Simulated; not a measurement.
**TmGa3: single point with PBE**

The system is TmGa3.

```
Tm Ga
1.0
     4.18800    0.00000    0.00000
     0.00000    4.18800    0.00000
     0.00000    0.00000    4.18800
Tm Ga
1 3
Cartesian
  0.0000 0.0000 0.0000
  2.0940 2.0940 0.0000
  2.0940 0.0000 2.0940
  0.0000 2.0940 2.0940
```

```json
{
  "Program": "unnamed code",
  "Task": "single point",
  "Functional": "PBE",
  "Potentials or basis": "built-in PAW",
  "Cutoff": "420 eV (not typed: the program's choice for these potentials)",
  "k mesh": "6 × 6 × 6",
  "Occupations": "fermi-dirac, width 0.05 eV",
  "Spin": "collinear spin, ferromagnetic start",
  "Starting moments": "[4.0, 0.0, 0.0, 0.0] μB",
  "Fixed moment": "4 μB"
}
```

| Quantity | Value |
| --- | --- |
| Pressure | 7.9 GPa |
| Net moment | 4.00 μB per cell |
| Absolute moment | 4.00 μB per cell |
| Site moments | Tm +1.98; Ga +0.36 μB |

Run time: 6.3 s on 2 threads of Arm Neoverse V1, on a shared host, peak memory 0.4 GiB.

Caveat: the magnetic or orbital state may not be the lowest; the total moment is fixed, so each spin has its own Fermi level; the thresholds are loose for stress. The state reached can hang on the start; a lower one may exist.
